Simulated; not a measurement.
Space group R-3m:H (No. 166). a = 3.718 Å, b = 3.718 Å, c = 14.855 Å, α = 90.00°, β = 90.00°, γ = 120.00°
| atom | site | symmetry | x | y | z |
| --- | --- | --- | --- | --- | --- |
| Ca | 3a | -3m | 0.0000 | 0.0000 | 0.0000 |
| C | 3b | -3m | 0.6667 | 0.3333 | 0.8333 |
| N | 6c | 3m | 0.6667 | 0.3333 | 0.7502 |

Equation of state of this CaCN2 structure (not necessarily the ground state), with shape and atoms relaxed at each volume where symmetry leaves them free. All numbers below come from an electronic-structure code, DFT PBE, scalar-relativistic, plane waves, PAW.

Plane waves to 420 eV, a k mesh through Γ of 9×9×9 on the computed 4-atom cell and Gaussian smearing (0.02 eV); no spin polarisation.

```tsv
V (Å³/atom)	E − E(largest V) (meV/atom)	P (GPa)	gap on mesh (eV)
13.045	28.49	10.68	3.79
13.489	3.54	7.36	3.87
13.934	-12.89	4.52	3.81
14.379	-22.00	2.08	3.71
14.823	-24.85	0.00	3.63
15.268	-22.39	-1.79	3.54
15.713	-15.34	-3.31	3.46
16.306	0.00	-4.99	3.36
```

Fit a third-order Birch–Murnaghan equation to E(V).

V0 = 14.83 Å³/atom, B0 = 64 GPa, B0' = 4.2.

Cost: 8 runs of about 5.2 core-minutes in all, on Arm Neoverse N1 (shared hosts).